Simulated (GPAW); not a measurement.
The system is Pb.

```
Pb
1.0
     0.00000    2.47502    2.47502
     2.47502    0.00000    2.47502
     2.47502    2.47502    0.00000
Pb
1
Direct
  0.00000 0.00000 0.00000
```

| Property | Result |
| --- | --- |
| Program | GPAW 26.7.0 |
| Task | relaxation of cell and atoms |
| Functional | PBEsol |
| Dispersion | D3 |
| Potentials or basis | PAW data sets generated in the run's folder for this functional |
| Cutoff | 600 eV |
| Basis | pw |
| k mesh | 9 × 9 × 9 |
| Occupations | fermi-dirac, width 0.05 eV |
| Spin | no spin polarisation |

At the start: pressure -2.1 GPa; volume 30.32 Å³/atom.

**Question.** Where does the relaxation end?

**Answer.** Over 3 steps the energy falls by 8.7 meV/atom and the volume is 28.97 Å³/atom (-4.5 %); space group Fm-3m (No. 225, to 0.05 Å).

Step by step:
```csv
step,energy change (eV),largest force (eV/Å),pressure (GPa),volume (Å³)
1,0.0000,0.0000,-2.10,30.32
2,-0.0055,0.0000,-1.34,29.81
3,-0.0087,0.0000,0.10,28.97
```

Final structure:
```
Pb
1.0
     0.00000    2.43770    2.43770
     2.43770    0.00000    2.43770
     2.43770    2.43770    0.00000
Pb
1
Direct
  0.00000 0.00000 0.00000
```

The cell as given is a measured one (30.32 Å³/atom); PBEsol+D3 puts the equilibrium volume -4.5 % from it, thermal expansion not counted.

Caveat: the real-space grid changes only in steps as the cell moves; pairwise dispersion overbinds metals, which lowers pressure and volume.

The PBEsol+D3 cell relaxation behind this took 14 s (wall time) on one thread of Intel Xeon 6975P-C (Granite Rapids). The host was shared with other jobs.
